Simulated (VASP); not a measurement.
Wanted: the native input for a VASP 6.6.1 run.

* Task: single point
* Functional: PBE
* Potentials or basis: VASP PAW PBE potentials, release 64 (Bi_d_GW, Se_GW)
* Cutoff: 500 eV
* k mesh: 5 × 5 × 5
* Occupations: gaussian, width 0.02 eV
* Spin: no spin polarisation
* Further INCAR settings: ALGO = Fast; EDIFF = 1e-07

The structure of BiSe lies in POSCAR:

```
BiSe
1.0
    0.0000000000      2.9950000000      2.9950000000
    2.9950000000      0.0000000000      2.9950000000
    2.9950000000      2.9950000000      0.0000000000
Bi Se
1 1
Direct
    0.0000000000      0.0000000000      0.0000000000
    0.5000000000      0.5000000000      0.5000000000
```

Measurements of this composition are mostly on another form, of space group No. 164.

One way to write it, as run:

INCAR

```
ALGO = Fast ; EDIFF = 1E-7
ENCUT = 500 ; GGA = PE
ISIF = 2 ; ISMEAR = 0
LASPH = True ; LCHARG = False
LREAL = False ; LWAVE = False
NELM = 80 ; PREC = Accurate
SIGMA = 0.02
```

KPOINTS

```
k-points
0
Gamma
  5 5 5
```

Potentials or basis: VASP PAW PBE potentials, release 64 (Bi_d_GW, Se_GW).

Command:

```bash
$ cat potpaw_PBE.64/Bi_d_GW/POTCAR potpaw_PBE.64/Se_GW/POTCAR > POTCAR
$ mpirun -np 1 vasp_std > vasp.out
```

Results of the run:

- Pressure: 5.3 GPa
- Band gap on the k mesh: none (metal or under the smearing width)

Caveat: the k mesh is coarse (spacing up to 0.36 Å⁻¹), so the values aren't converged; spin-orbit coupling is left out, which moves the levels of the heavy elements.

It took 17 s on 1 thread of Intel(R) Xeon(R) Platinum 8488C (Sapphire Rapids) (shared host), peak memory 0.19 GiB.
